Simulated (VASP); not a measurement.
# FeN (F-43m) in VASP: further runs

One crystal, FeN, is run at these levels: LDA+U, PBEsol+D3(BJ)+U, RPBE+U; tasks: band structure, single point, optical spectrum.

Program: VASP 6.6.1. These are calculated values, not measurements. Logs are shortened: lines on timing, memory, paths and dates and some standing lists are left out, and cuts for length are marked.

**1. The crystal as given**

The structure is cubic, space group F-43m (No. 216). Conventional cell: a = 4.307 Å, b = 4.307 Å, c = 4.307 Å, α = 90.00°, β = 90.00°, γ = 90.00°. Fe (site symmetry -43m) has 4 N at 1.86 Å as nearest neighbours. N (site symmetry -43m) has 4 Fe at 1.86 Å as nearest neighbours.

**2. Band structure, LDA+U, collinear spin, antiferromagnetic start**

run.py reads:

```python
from ase.calculators.vasp import Vasp
from ase.dft.bandgap import bandgap
from ase.io import read

atoms = read('POSCAR')
atoms.set_initial_magnetic_moments([3.0, -3.0, 0.0, 0.0])
calc = Vasp(
    directory='calc',
    xc='lda',
    pp='LDA',
    setups='recommended',
    prec='Accurate',
    encut=520,
    ediff=1e-07,
    ismear=0,
    sigma=0.01,
    lreal=False,
    lasph=True,
    nelm=100,
    algo='Fast',
    isif=2,
    lwave=False,
    lcharg=True,
    ispin=2,
    lorbit=11,
    nupdown=0,
    lmaxmix=4,
    ldautype=2,
    ldauprint=1,
    ldau_luj={'Fe': {'L': 2, 'U': 5.3, 'J': 0}},
    kpts=[11, 11, 11],
    gamma=True,
)
atoms.calc = calc

print('energy (eV):', atoms.get_potential_energy())
print('free energy (eV):', atoms.get_potential_energy(force_consistent=True))
efermi = calc.get_fermi_level()
print('Fermi level (eV):', efermi)
path = atoms.cell.bandpath(npoints=60, eps=1e-4)
print('path:', path.path)
calc.set(kpts=path.kpts, reciprocal=True, icharg=11, isym=0, lcharg=False)
calc.calculate(atoms)
print('gap on the path (eV):', bandgap(calc, efermi=efermi)[0])
print('direct gap on the path (eV):', bandgap(calc, efermi=efermi, direct=True)[0])
```

POSCAR reads:

```
FeN
1.0
    2.1535000000      2.1535000000      4.3070000000
    2.1535000000     -2.1535000000      0.0000000000
    2.1535000000      2.1535000000      0.0000000000
Fe N
2 2
Direct
    0.0000000000      0.0000000000      0.0000000000
    0.5000000000      0.5000000000      0.0000000000
    0.7500000000      0.0000000000      0.7500000000
    0.2500000000      0.5000000000      0.7500000000
```

Potentials or basis: VASP PAW LDA potentials, release 64 (Fe, N).

Started as:

```bash
$ python run.py
```

Log:

```text
energy (eV): -29.48054299
free energy (eV): -29.48054299
Fermi level (eV): 5.72022775
path: GXMGZRAZ,XR,MA
gap on the path (eV): 0.28469999999999995
direct gap on the path (eV): 1.4386999999999999
```

OUTCAR:

```text
ENCUT = 520.000000
   NUPDOWN = 0.000000
   EDIFF = 1.00e-07
   PREC = Accurate
   ICHARG = 11
   ISIF = 2
   ISMEAR = 0
   ISPIN = 2
   ISYM = 0
   LORBIT = 11
   NELM = 100
   LASPH = .TRUE.
   LREAL = .FALSE.

 ion  position               nearest neighbor table
   1  0.000  0.000  0.000-   3 1.86   3 1.86   4 1.86   4 1.86   2 3.05   2 3.05   2 3.05   2 3.05
                             2 3.05   2 3.05   2 3.05   2 3.05
   2  0.500  0.500  0.000-   4 1.86   3 1.86   4 1.86   3 1.86   1 3.05   1 3.05   1 3.05   1 3.05
                             1 3.05   1 3.05   1 3.05   1 3.05
   3  0.750  0.000  0.750-   1 1.86   2 1.86   1 1.86   2 1.86
   4  0.250  0.500  0.750-   1 1.86   2 1.86   2 1.86   1 1.86

IMPORTANT INFORMATION: All symmetrisations will be switched off!
NOSYMM: (Re-)initialisation of all symmetry stuff for point group C_1.

----------------------------------------------------------------------------------------

                                     Primitive cell

  volume of cell :      39.9480

  direct lattice vectors                    reciprocal lattice vectors
     2.153500000  2.153500000  4.307000000     0.000000000  0.000000000  0.232180172
     2.153500000 -2.153500000  0.000000000     0.232180172 -0.232180172  0.000000000
     2.153500000  2.153500000  0.000000000     0.232180172  0.232180172 -0.232180172

  length of vectors
     5.274976161  3.045508907  3.045508907     0.232180172  0.328352348  0.402147854

  position of ions in fractional coordinates (direct lattice)
     0.000000000  0.000000000  0.000000000
     0.500000000  0.500000000  0.000000000
     0.750000000  0.000000000  0.750000000
     0.250000000  0.500000000  0.750000000

  ion indices of the primitive-cell ions
   primitive index   ion index
                 1           1
[... 191 lines left out ...]
 fundamental gap:      0.2846955518
 Fermi energy:         5.7565996097

 spin component 1

 k-point     1 :       0.0000    0.0000    0.0000
  band No.  band energies     occupation
      1     -10.5823      1.00000
      2      -8.6878      1.00000
      3      -2.5572      1.00000
      4      -2.2099      1.00000
      5      -2.2099      1.00000
      6      -1.7646      1.00000
[... 943 lines left out ...]
      6      -1.8758      1.00000
[... 9 lines left out ...]
     16       8.4182      0.00000
     17       9.4127      0.00000

 [... further k-points ...]

------------------------ aborting loop because EDIFF is reached ----------------------------------------

  FORCE on cell =-STRESS in cart. coord.  units (eV):
  Direction    XX          YY          ZZ          XY          YZ          ZX
  --------------------------------------------------------------------------------------
  -------------------------------------------------------------------------------------
  Total        3.0708803      2.4252011      1.5398119     -3.2561785      0.0000294      0.0000128
  in kB      123.1626001     97.2665978     61.7566367   -130.5942828      0.0011790      0.0005132
  external PRESSURE =      94.0619449 kB  Pullay stress =       0.0000000 kB

 VOLUME and BASIS-vectors are now :
 -----------------------------------------------------------------------------
  energy-cutoff  :      520.00
  volume of cell :       39.95
      direct lattice vectors                 reciprocal lattice vectors
     2.153500000  2.153500000  4.307000000     0.000000000  0.000000000  0.232180172
     2.153500000 -2.153500000  0.000000000     0.232180172 -0.232180172  0.000000000
     2.153500000  2.153500000  0.000000000     0.232180172  0.232180172 -0.232180172

 POSITION                                       TOTAL-FORCE (eV/Angst)
 -----------------------------------------------------------------------------------
      0.00000      0.00000      0.00000        -0.000007     -0.000007     -0.722246
      2.15350      0.00000      2.15350        -0.000007     -0.000003     -0.722254
      3.23025      3.23025      3.23025         0.000014     -0.000007      0.722249
      3.23025      1.07675      1.07675         0.000001      0.000017      0.722251
 -----------------------------------------------------------------------------------
    total drift:                               -0.000014     -0.000005      0.037071

  FREE ENERGIE OF THE ION-ELECTRON SYSTEM (eV)
  ---------------------------------------------------
  free  energy   TOTEN  =       -29.1419642347 eV

  energy  without entropy=      -29.1419642347  energy(sigma->0) =      -29.14196423

 total charge

# of ion       s       p       d       tot
------------------------------------------
    1        0.513   0.768   6.178   7.458
    2        0.513   0.768   6.178   7.458
    3        1.241   2.551   0.000   3.792
    4        1.241   2.551   0.000   3.792
--------------------------------------------------
tot          3.506   6.637  12.357  22.500

 magnetization (x)

# of ion       s       p       d       tot
------------------------------------------
    1        0.011   0.081   3.699   3.792
    2       -0.011  -0.081  -3.699  -3.792
    3       -0.002   0.065   0.000   0.063
    4        0.002  -0.065   0.000  -0.063
--------------------------------------------------
tot         -0.000   0.000  -0.000   0.000
```

INCAR:

```text
ENCUT = 520.000000
SIGMA = 0.010000
NUPDOWN = 0.000000
EDIFF = 1.00e-07
ALGO = Fast
PREC = Accurate
ICHARG = 11
ISIF = 2
ISMEAR = 0
ISPIN = 2
ISYM = 0
LDAUPRINT = 1
LDAUTYPE = 2
LMAXMIX = 4
LORBIT = 11
NELM = 100
LASPH = .TRUE.
LCHARG = .FALSE.
LWAVE = .FALSE.
LREAL = .FALSE.
LDAU = .TRUE.
LDAUL = 2 -1
LDAUU = 5.300 0.000
LDAUJ = 0.000 0.000
MAGMOM = 1*3.0000 1*-3.0000 2*0.0000
```

Wall time 4.2 min (1 thread of Intel Xeon Platinum 8488C (Sapphire Rapids), shared host); peak memory 0.18 GiB.

Results:

* Net moment: 0.00 μB per cell

Caveat: the log is that of the step along the path at fixed density, whose energy, stress, charges and moments have no meaning; the total moment is fixed, so each spin has its own Fermi level.

**3. Single point, PBEsol+D3(BJ)+U, collinear spin, ferrimagnetic start**

run.py reads:

```python
from ase.calculators.vasp import Vasp
from ase.dft.bandgap import bandgap
from ase.io import read

atoms = read('FeN.cif')
atoms.set_initial_magnetic_moments([3.0, -1.5, 0.0, 0.0])
calc = Vasp(
    directory='calc',
    xc='pbesol',
    pp='PBE',
    setups='minimal',
    prec='Accurate',
    encut=500,
    ediff=1e-06,
    ismear=1,
    sigma=0.2,
    lreal=False,
    lasph=True,
    nelm=100,
    algo='Normal',
    isif=2,
    lwave=False,
    lcharg=False,
    ispin=2,
    lorbit=11,
    lmaxmix=4,
    ldautype=2,
    ldauprint=1,
    ivdw=12,
    ldau_luj={'Fe': {'L': 2, 'U': 4.5, 'J': 0}},
    kpts=[11, 11, 11],
    gamma=True,
    nbands=14,
    nelect=26.5,
)
atoms.calc = calc

print('energy (eV):', atoms.get_potential_energy())
print('free energy (eV):', atoms.get_potential_energy(force_consistent=True))
print('forces (eV/A):')
print(atoms.get_forces())
print('stress (eV/A^3, Voigt):', atoms.get_stress())
print('Fermi level (eV):', calc.get_fermi_level())
print('moment (muB):', atoms.get_magnetic_moment())
print('site moments (muB):', atoms.get_magnetic_moments())
gap, top, bottom = bandgap(calc)
print('band gap (eV):', gap, 'from (spin, k, band)', top, 'to', bottom)
```

FeN.cif reads:

```cif
data_FeN
_cell_length_a 3.04550891
_cell_length_b 3.04550891
_cell_length_c 6.09101781
_cell_angle_alpha 60.00000000
_cell_angle_beta 60.00000000
_cell_angle_gamma 60.00000000
_space_group_name_H-M_alt 'P1'
_space_group_name_Hall 'P 1'
_space_group_IT_number 1
loop_
_space_group_symop_operation_xyz
'x,y,z'
loop_
_atom_site_label
_atom_site_type_symbol
_atom_site_symmetry_multiplicity
_atom_site_Wyckoff_symbol
_atom_site_fract_x
_atom_site_fract_y
_atom_site_fract_z
_atom_site_occupancy
Fe1 Fe 1 a 0.0000000000 0.0000000000 0.0000000000 1
Fe2 Fe 1 a 0.0000000000 0.0000000000 0.5000000000 1
N1 N 1 a 0.7500000000 0.7500000000 0.3750000000 1
N2 N 1 a 0.7500000000 0.7500000000 0.8750000000 1
```

Potentials or basis: VASP PAW PBE potentials, release 64 (Fe, N).

Started as:

```bash
$ python run.py
```

Run time: 2.1 min. Hardware: 1 thread of Intel Xeon 6975P-C (Granite Rapids), shared host; peak memory 0.29 GiB.

These settings aren't checked as converged (typed here: ISMEAR = 1; SIGMA = 0.2; NELECT = 26.500000; NBANDS = 14): the numbers below hold their error.

Results:

- Free energy: -26.3982 eV
- Net moment: 0.00 μB per cell
- Site moments: Fe +3.60, -3.60; N -0.13, +0.13 μB
- Valence electrons inside the program's atomic spheres: Fe 7.62; N 3.82
- Dispersion energy per atom: -0.189 eV

Caveat: the cell is charged against a uniform background, so pressure and absolute levels hang on convention; the pressure on the cell as given is tens of GPa; the result breaks the symmetry of the cell; the bands computed are all filled at some k points, so no gap is given; the PAW data sets were made with another functional, which shifts forces and pressure a little.

**4. Optical spectrum, RPBE+U, collinear spin, ferromagnetic start**

INCAR reads:

```
SYSTEM = FeN
ALGO = Normal
CSHIFT = 0.05
EDIFF = 1E-6
ENCUT = 400
GGA = RP
ISIF = 2
ISMEAR = -5
ISPIN = 2
LASPH = .True.
LCHARG = .False.
LDAU = .True.
LDAUJ = 0 0
LDAUL = 2 -1
LDAUPRINT = 1
LDAUTYPE = 2
LDAUU = 4.5 0
LMAXMIX = 4
LOPTICS = .True.
LORBIT = 11
LREAL = .False.
LWAVE = .False.
MAGMOM = 3 0
NBANDS = 30
NEDOS = 2000
NELM = 100
PREC = Accurate
SIGMA = 0.05
```

KPOINTS reads:

```
k-points
0
Gamma
  11 11 11
  0 0 0
```

POSCAR reads:

```
FeN
3.0455
    0.000000000000      0.707108849122      0.707108849122
    0.707108849122      0.000000000000      0.707108849122
    0.707108849122      0.707108849122      0.000000000000
Fe N
1 1
Direct
    0.0000000000      0.0000000000      0.0000000000
    0.7500000000      0.7500000000      0.7500000000
```

Potentials or basis: VASP PAW PBE potentials, release 64 (Fe, N_s).

Started as:

```bash
$ cat potpaw_PBE.64/Fe/POTCAR potpaw_PBE.64/N_s/POTCAR > POTCAR
$ mpirun -np 1 vasp_std > vasp.out
```

OUTCAR:

```text
SYSTEM = FeN
   EDIFF = 1E-6
   ENCUT = 400
   GGA = RP
   ISIF = 2
   ISMEAR = -5
   ISPIN = 2
   LASPH = .True.
   LORBIT = 11
   LREAL = .False.
   NELM = 100
   PREC = Accurate

 ion  position               nearest neighbor table
   1  0.000  0.000  0.000-   2 1.86   2 1.86   2 1.86   2 1.86
   2  0.750  0.750  0.750-   1 1.86   1 1.86   1 1.86   1 1.86

  LATTYP: Found a face centered cubic cell.
 ALAT       =     4.3070000000

  Lattice vectors:

 A1 = (   0.0000000000,   2.1535000000,   2.1535000000)
 A2 = (   2.1535000000,   0.0000000000,   2.1535000000)
 A3 = (   2.1535000000,   2.1535000000,   0.0000000000)

Analysis of symmetry for initial positions (statically):
=====================================================================
 Subroutine PRICEL returns:
 Original cell was already a primitive cell.

 Routine SETGRP: Setting up the symmetry group for a
 face centered cubic supercell.

 Subroutine GETGRP returns: Found 24 space group operations
 (whereof 24 operations were pure point group operations)
 out of a pool of 48 trial point group operations.

The static configuration has the point symmetry T_d .
[... 1249 lines left out ...]

 [... further k-points ...]

 [bands above 18 left out]

------------------------ aborting loop because EDIFF is reached ----------------------------------------

  FORCE on cell =-STRESS in cart. coord.  units (eV):
  Direction    XX          YY          ZZ          XY          YZ          ZX
  --------------------------------------------------------------------------------------
  -------------------------------------------------------------------------------------
  Total        5.2968592      5.2968592      5.2968592     -0.0000000      0.0000000      0.0000000
  in kB      424.8781392    424.8781392    424.8781392     -0.0000000      0.0000000      0.0000000
  external PRESSURE =     424.8781392 kB  Pullay stress =       0.0000000 kB

 VOLUME and BASIS-vectors are now :
 -----------------------------------------------------------------------------
  energy-cutoff  :      400.00
  volume of cell :       19.97
      direct lattice vectors                 reciprocal lattice vectors
     0.000000000  2.153500000  2.153500000    -0.232180172  0.232180172  0.232180172
     2.153500000  0.000000000  2.153500000     0.232180172 -0.232180172  0.232180172
     2.153500000  2.153500000  0.000000000     0.232180172  0.232180172 -0.232180172

 POSITION                                       TOTAL-FORCE (eV/Angst)
 -----------------------------------------------------------------------------------
      0.00000      0.00000      0.00000        -0.000000      0.000000     -0.000000
      3.23025      3.23025      3.23025         0.000000     -0.000000      0.000000
 -----------------------------------------------------------------------------------
    total drift:                               -0.000001     -0.000001     -0.000000

  FREE ENERGIE OF THE ION-ELECTRON SYSTEM (eV)
  ---------------------------------------------------
  free  energy   TOTEN  =       -11.9882607775 eV

  energy  without entropy=      -11.9882607775  energy(sigma->0) =      -11.98826078

 total charge

# of ion       s       p       d       tot
------------------------------------------
    1        0.516   0.772   6.137   7.425
    2        1.660   3.492   0.000   5.153
--------------------------------------------------
tot          2.176   4.264   6.137  12.578

 magnetization (x)

# of ion       s       p       d       tot
------------------------------------------
    1        0.046   0.110   3.675   3.831
    2        0.021   0.160   0.000   0.181
--------------------------------------------------
tot          0.067   0.269   3.675   4.012
```

OSZICAR:

```text
N       E                     dE             d eps       ncg     rms          rms(c)
DAV:   1     0.730965522053E+02    0.73097E+02   -0.43613E+03  7672   0.427E+02
DAV:   2    -0.115440915523E+02   -0.84641E+02   -0.73019E+02  7030   0.136E+02
DAV:   3    -0.162278561975E+02   -0.46838E+01   -0.45845E+01  7962   0.325E+01
DAV:   4    -0.162561915473E+02   -0.28335E-01   -0.28329E-01  7930   0.253E+00
DAV:   5    -0.162562664470E+02   -0.74900E-04   -0.74886E-04  7874   0.126E-01    0.312E+01
DAV:   6    -0.129922965272E+02    0.32640E+01   -0.19567E+01  9104   0.554E+01    0.345E+01
DAV:   7    -0.119504816457E+02    0.10418E+01   -0.47119E+00  8700   0.259E+01    0.182E+01
DAV:   8    -0.119908268089E+02   -0.40345E-01   -0.13468E-01  7964   0.349E+00    0.118E+01
DAV:   9    -0.119636701730E+02    0.27157E-01   -0.15618E-01  8584   0.491E+00    0.249E+00
DAV:  10    -0.119912105809E+02   -0.27540E-01   -0.34462E-02  7670   0.212E+00    0.139E+00
DAV:  11    -0.119876558212E+02    0.35548E-02   -0.15621E-02  9194   0.174E+00    0.295E-01
DAV:  12    -0.119879973733E+02   -0.34155E-03   -0.17180E-03  7668   0.233E-01    0.150E-01
DAV:  13    -0.119881046340E+02   -0.10726E-03   -0.11224E-04  8030   0.878E-02    0.105E-01
DAV:  14    -0.119882299406E+02   -0.12531E-03   -0.20167E-04  8126   0.853E-02    0.602E-02
DAV:  15    -0.119882586259E+02   -0.28685E-04   -0.13695E-05  8474   0.214E-02    0.129E-02
DAV:  16    -0.119882604237E+02   -0.17978E-05   -0.56151E-07  6366   0.379E-03    0.599E-03
DAV:  17    -0.119882607775E+02   -0.35379E-06   -0.13070E-07  4926   0.463E-03
   1 F= -.11988261E+02 E0= -.11988261E+02  d E =0.000000E+00  mag=     4.0361
```

It took 30 s on 1 thread of Intel Xeon 6975P-C (Granite Rapids), shared host; peak memory 0.15 GiB.

Results:

```yaml
Free_energy: -11.9883 eV
Pressure: 42.5 GPa
Band_gap_on_the_k_mesh: none (metal or under the smearing width)
Net_moment: 4.04 μB per cell
Site_moments: Fe +3.83; N +0.18 μB
Valence_electrons_inside_the_program's_atomic_spheres: Fe 7.42; N 5.15
```

Eigenvalues of the final occupation matrices:
| site | spin | trace | eigenvalues |
| --- | --- | --- | --- |
| site 1 d | 1 | 4.93 | 0.98 0.98 0.99 0.99 0.99 |
| site 1 d | 2 | 1.25 | 0.08 0.08 0.36 0.36 0.36 |

Caveat: the pressure on the cell as given is tens of GPa; the PAW data sets were made with another functional, which shifts forces and pressure a little; a cell with one magnetic atom can't hold antiferromagnetic order, which such compounds often take; tetrahedron occupations give inexact forces and stress in metals.
